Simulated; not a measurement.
CaF2:

```
Ca F
1.0
     3.74957    0.00000    0.00000
     0.00000    3.74957    0.00000
     0.00000    0.00000    3.02289
Ca F
1 2
Cartesian
  0.0000 0.0000 1.5114
  1.8748 0.0000 0.0000
  0.0000 1.8748 0.0000
```

The cell comes from a database or a generator and needn't be the stable form of this composition.

Base run:

| Item | Value |
| --- | --- |
| Program | unnamed code |
| Functional | LDA |
| Potentials or basis | built-in PAW |
| Cutoff | 420 eV (not typed: the program's choice for these potentials) |
| k mesh | 7 × 7 × 9 |
| Occupations | fermi-dirac, width 0.05 eV |
| Spin | no spin polarisation |

Its results: band gap on the k mesh 4.96 eV, indirect (least direct gap 5.51 eV); pressure -8.1 GPa.

Problem. After a change of settings the same cell gave: band gap on the k mesh 5.87 eV, indirect (least direct gap 6.40 eV); pressure -3.3 GPa. Which change was it?
A. functional from LDA to PBE0; k mesh from 7 × 7 × 9 to 4 × 4 × 6
B. functional from LDA to r2SCAN; cutoff from 420 eV (not typed: the program's choice for these potentials) to 500 eV (not typed: the program's choice for these potentials)
C. functional from LDA to PBEsol

Solution. B.

r2SCAN gives the wider gap, since meta-GGAs in the generalised Kohn-Sham scheme recover part of the derivative discontinuity.

Caveats: the k mesh misses the band edges, so the gap on the mesh is wider than the one along the path; the PAW data sets come from PBE, with cores solved anew for the run's functional, which leaves a small shift of forces and pressure.

Runs at the PBE level aren't shown here.

Wall time of the runs with 3 atoms in the input: PBEsol band structure, 4.8 s on one thread; LDA band structure, 5.8 s on one thread; r2SCAN band structure, 8.3 s on one thread; PBE0 band structure, 2.1 min on 2 threads. They ran on Intel Xeon at 2.3 GHz or Intel Xeon at 2.7 GHz. Each time covers all that its run computed. The hosts were shared, and the program was a development build.
